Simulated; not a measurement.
Telling polymorphs of ZrO₂ apart by 91Zr

Computed with an electronic-structure code: DFT, r2SCAN, plane waves and PAW, scalar-relativistic, 500 eV cutoff. Q(91Zr) = -176.0 mb, I = 5/2. The cells come from the Materials Project (computed, not necessarily observed phases), with the atoms as given. Spin–orbit coupling is left out.

(1) Rank the structures by their largest 91Zr |C_Q|, smallest first.
A.
ZrO2
Space group Pnma (No. 62); a = 7.6661, b = 3.4478, c = 5.4258 Å.

| site | Wyckoff | site symmetry | x | y | z |
| --- | --- | --- | --- | --- | --- |
| Zr | 4c | .m. | 0.8304 | 0.2500 | 0.1440 |
| O5 | 4c | .m. | 0.1100 | 0.2500 | 0.1084 |
| O6 | 4c | .m. | 0.3566 | 0.7500 | 0.1309 |
B.
ZrO2
Space group Pbca (No. 61); a = 5.2188, b = 5.3104, c = 10.2164 Å.

| site | Wyckoff | site symmetry | x | y | z |
| --- | --- | --- | --- | --- | --- |
| Zr | 8c | 1 | 0.5409 | 0.8412 | 0.1382 |
| O9 | 8c | 1 | 0.8346 | 0.6699 | 0.0338 |
| O11 | 8c | 1 | 0.2489 | 0.0871 | 0.2246 |

Answers

(1) A (6.20 MHz), B (23.1 MHz).

Time and hardware: of two timed runs behind this (inputs of 12 to 24 atoms), the shorter needed 32 s of wall time and the longer 43 s, on one thread of AMD EPYC 9R45 (Zen 5) or Intel Xeon Platinum 8488C (Sapphire Rapids). The hosts were shared, and the program was a development build.
